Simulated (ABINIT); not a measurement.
The system is SnS.

```
Sn S
1.0
     0.00000    2.90000    2.90000
     2.90000    0.00000    2.90000
     2.90000    2.90000    0.00000
Sn S
1 1
Cartesian
  2.9000 2.9000 2.9000
  0.0000 0.0000 0.0000
```

Measurements of this composition are mostly on another form, of space group No. 62.

| Property | Result |
| --- | --- |
| Program | ABINIT 10.8.3 (patched build) |
| Task | single point |
| Functional | PBE |
| Potentials or basis | JTH PAW PBE v2.0 |
| Cutoff | 599 eV |
| k mesh | 8 × 8 × 8 |
| Occupations | fermi-dirac, width 0.05 eV |
| Spin | no spin polarisation |

On this cell: pressure 1.3 GPa; largest force zero by symmetry; band gap on the k mesh 0.63 eV, direct.

The same run follows on a disturbed copy (atoms moved at random, drawn with an rms of 0.05 Å):

```
CELL_PARAMETERS angstrom
0.00000 2.90000 2.90000
2.90000 0.00000 2.90000
2.90000 2.90000 0.00000
ATOMIC_POSITIONS crystal
Sn 0.50717 0.50291 0.49969
S 0.99627 0.01187 0.99932
```

Question: What does the disturbed cell give?

Answer: The energy moves by +0.1 meV/atom; pressure 1.3 GPa; largest force 0.005 eV/Å; band gap on the k mesh 0.63 eV, direct.

Forces on the atoms (eV/Å):
```
Sn   0.002 -0.004  0.003
S   -0.002  0.004 -0.003
```

Caveats: spin-orbit coupling is left out, which moves the levels of the heavy elements.

A k mesh can miss the band edges.

Cost: of two timed runs behind this (PBE single point; inputs of 2 atoms), the shorter took 26 s of wall time and the longer 3.2 min, on one thread of Arm Neoverse V1. Launch command: `abinit run.abi > log 2>&1`. The hosts were shared with other jobs, which can slow a run.
